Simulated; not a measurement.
GaGeTe (R-3m) from a database of computed structures was relaxed with 3 functionals in a PAW code, cell and atoms free, the symmetry of the start kept (meshes: PBE-D3(BJ) 6×6×6, r2SCAN+rVV10 6×6×6, PBE-D4 6×6×6). No spin polarisation and no zero-point or thermal motion.

The PBE-D4 result:
```yaml
crystal:
  lattice:
    - [2.03299, 1.17375, 11.45182]
    - [-2.03299, 1.17375, 11.45182]
    - [0.00000, -2.34749, 11.45182]
  atoms:
    - { symbol: Ga, position: [0.25082, 0.25082, 0.25082] }
    - { symbol: Ga, position: [0.74918, 0.74918, 0.74918] }
    - { symbol: Ge, position: [0.32178, 0.32178, 0.32178] }
    - { symbol: Ge, position: [0.67822, 0.67822, 0.67822] }
    - { symbol: Te, position: [0.11956, 0.11956, 0.11956] }
    - { symbol: Te, position: [0.88044, 0.88044, 0.88044] }
```

It is trigonal, R-3m (No. 166); conventional cell a = 4.066 Å, c = 34.355 Å, 27.33 Å³ an atom. Ga is surrounded by 1 Ge at 2.44 Å and 3 Te at 2.67 Å; Ge is surrounded by 1 Ga at 2.44 Å and 3 Ge at 2.48 Å; Te is surrounded by 3 Ga at 2.67 Å.

Q: What lattice does r2SCAN+rVV10 give?

A: a = 4.054 Å, c = 35.004 Å; the volume differs by +1.3 % from PBE-D4's. Ga is surrounded by 1 Ge at 2.42 Å and 3 Te at 2.66 Å; Ge is surrounded by 1 Ga at 2.42 Å and 3 Ge at 2.47 Å; Te is surrounded by 3 Ga at 2.66 Å.

Q: How does the cell change with PBE-D3(BJ)?

A: a = 4.076 Å, c = 34.531 Å; the volume differs by +1.0 % from PBE-D4's. Around Ga lie 1 Ge at 2.44 Å and 3 Te at 2.67 Å; around Ge lie 1 Ga at 2.44 Å and 3 Ge at 2.48 Å; around Te lie 3 Ga at 2.67 Å.

Q: How do the relaxed cells compare with measured ones?

A:
Calculation and measurement side by side:
- Lattice constant a, measured 4.048 Å: PBE-D3(BJ) 4.076 (+0.7 %), r2SCAN+rVV10 4.054 (+0.2 %), PBE-D4 4.066 (+0.4 %). Source: 4.048 Å (a, hexagonal cell; 300 K; powder XRD, Rietveld; powder; as-grown sample with traces of the beta polytype; “Layered topological semimetal GaGeTe: new polytype with non-centrosymmetric structure”, 2022, arxiv:2207.02576).
- Lattice constant c, measured 34.734 Å: PBE-D3(BJ) 34.531 (-0.6 %), r2SCAN+rVV10 35.004 (+0.8 %), PBE-D4 34.355 (-1.1 %). Source: 34.734 Å (c, hexagonal cell; 300 K; powder XRD, Rietveld; powder; as-grown sample with traces of the beta polytype; “Layered topological semimetal GaGeTe: new polytype with non-centrosymmetric structure”, 2022, arxiv:2207.02576).
The calculated lattice is static; the measured one holds thermal expansion and zero-point motion. Reports marked as nanostructured, strained, doped, implanted or mixed samples, and transport gaps, were set aside.

No spin-orbit coupling is included; it can move band edges with weight on the heavy atoms by tenths of an eV.

Wall time of the runs with 6 atoms in the input: PBE band structure, 28 s; PBE-D4 relaxation, 64 s; PBE-D3(BJ) relaxation, 81 s; r2SCAN+rVV10 relaxation, 4.9 min. They ran on 4 threads of AMD EPYC (Zen 3). Launch command: `dft run input.yaml --threads 4 --pin off --max-ram 7372MiB --backend cpu --events-out ev --progress --plain --runs-dir out`. This isn't a like-for-like benchmark. The hosts were shared, and the program was a development build.
